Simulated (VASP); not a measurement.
# VS2 in VASP: convergence with vacuum

Input of the first run (vacuum 4); the others differ in this setting and in those tied to it:

Contents of INCAR:

```
PREC = Accurate
ENCUT = 520
EDIFF = 1E-6
ISMEAR = 0
SIGMA = 0.02
LREAL = F
LASPH = T
NELM = 150
ALGO = Normal
ISIF = 2
LWAVE = F
LCHARG = F
ISPIN = 2
MAGMOM = 0 0 0 0 2 2
LORBIT = 11
LMAXMIX = 4
LDIPOL = T
IDIPOL = 3
DIPOL = 0.5 0.5 0.500
METAGGA = R2SCAN
LMIXTAU = T
```

File KPOINTS:

```
regular mesh
0
Gamma
  9 9 1
```

The input POSCAR:

```
VS2
1.0
    3.2685498831      0.0000000000      0.0000000000
   -1.6342749416      2.8306472324      0.0000000000
    0.0000000000      0.0000000000     12.9874843585
S V
4 2
Direct
    0.0000000000      0.0000000000      0.1539944107
    0.3333333333      0.6666666667      0.3731394092
    0.6666666667      0.3333333333      0.6268605908
    0.0000000000      0.0000000000      0.8460055893
    0.6666666667      0.3333333333      0.2635669099
    0.3333333334      0.6666666667      0.7364330901
```

Potentials or basis: VASP PAW PBE potentials, release 64 (S, V_sv).

Launch:

```bash
$ cat potpaw_PBE.64/S/POTCAR potpaw_PBE.64/V_sv/POTCAR > POTCAR
$ mpirun -np 1 vasp_std > vasp.out
```

Hardware: 1 thread of AMD EPYC 9R45 96-Core Processor (Zen 5), on a shared host.

| vacuum | energy less the tightest run, at zero smearing (meV/atom) | gap on the mesh (eV) | SCF cycles | CPU time (s) | peak memory (GiB) |
| --- | --- | --- | --- | --- | --- |
| 4 | -2.17 | 0.121 | 23 | 320 | 0.3 |
| 6 | -0.20 | 0.164 | 30 | 440 | 0.34 |
| 8 | -0.13 | 0.163 | 36 | 610 | 0.38 |
| 10 | -0.14 | 0.164 | 45 | 850 | 0.41 |
| 12 | -0.05 | 0.164 | 48 | 1000 | 0.45 |
| 15 | 0.00 | 0.164 | 46 | 1100 | 0.5 |
| 20 | 0.00 | 0.164 | 51 | 1500 | 0.59 |

Against the tightest run, the energy stays within 1 meV/atom from 6 on; the gap on the mesh stays within 0.01 eV from 6 on. The tightest run that finished is the yardstick and may itself not be fully converged.
